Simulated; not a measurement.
## H2SO4: O-17 NMR of the central transition

Cell: a computed structure from the Materials Project (it need not be an observed phase).

```cif
data_H2SO4
_symmetry_space_group_name_H-M 'Cc'
_symmetry_Int_Tables_number 9
_cell_length_a 9.0245
_cell_length_b 4.7733
_cell_length_c 8.2190
_cell_angle_alpha 90.000
_cell_angle_beta 112.694
_cell_angle_gamma 90.000
loop_
_atom_site_label
_atom_site_type_symbol
_atom_site_symmetry_multiplicity
_atom_site_Wyckoff_symbol
_atom_site_fract_x
_atom_site_fract_y
_atom_site_fract_z
H1 H 4 a 0.4542 0.9379 0.3952
H3 H 4 a 0.7777 0.9413 0.0829
S S 4 a 0.5082 0.5936 0.2529
O7 O 4 a 0.4837 0.7871 0.1116
O8 O 4 a 0.5098 0.7555 0.4218
O11 O 4 a 0.8543 0.8970 0.2027
O12 O 4 a 0.1450 0.9120 0.3196
```

One atom of each set is listed; the run and its k-mesh use a cell of 14 atoms with edges of 5.10, 5.10, 8.22 Å.

Level of theory: DFT, PBE, plane waves and PAW, scalar-relativistic, 550 eV cutoff, Γ-centred 5×5×3 k-points, Fermi–Dirac smearing 0.02 eV.

O-17 has I = 5/2 and Q = -25.58 mb (Pyykkö 2018); at 9.4 T its Larmor frequency is ν₀ = 54.3 MHz. Only the quadrupole interaction is simulated: positions count from each site's isotropic chemical shift, and shift anisotropy, dipolar and J coupling are left out.

(1) What does the O-17 spectrum (static powder) show for each site?

Results:

(1) 

| site | first shell | C_Q (MHz) | η | P_Q (MHz) | δ_QIS (ppm) | breadth (kHz) |
| --- | --- | --- | --- | --- | --- | --- |
| O7 | 1 S at 1.43 Å | -7.56 | 0.01 | 7.56 | -116 | 33.2 |
| O8 | 1 H at 0.99 Å, 1 S at 1.58 Å, angle 114° | -9.62 | 0.82 | 10.6 | -230 | 93.0 |
| O11 | 1 H at 0.98 Å, 1 S at 1.59 Å, angle 110° | -9.74 | 0.95 | 11.1 | -252 | 102 |
| O12 | 1 S at 1.43 Å | -7.72 | 0.14 | 7.75 | -122 | 38.6 |

δ_QIS = −(ν_Q²/30ν₀²)[I(I+1) − 3/4](1 + η²/3) × 10⁶ ppm with ν_Q = 3|C_Q|/[2I(2I−1)]; it falls as 1/B₀² in ppm, and the breadth as 1/B₀ in kHz.

At O7 and O12 V_zz points along its bond to S (within 1°) in each case.

The largest force is 0.4 eV/Å, so the atoms aren't at the calculated equilibrium and relaxing them would move these values.

The run took 33 s of wall time (33 s of CPU time) and 0.5 GiB at its peak, on 1 thread of Arm Neoverse V1 (aarch64; 8 cores open to the job, memory cap 2.5 GiB, no GPU), a shared host with a load of 0.5 a core.
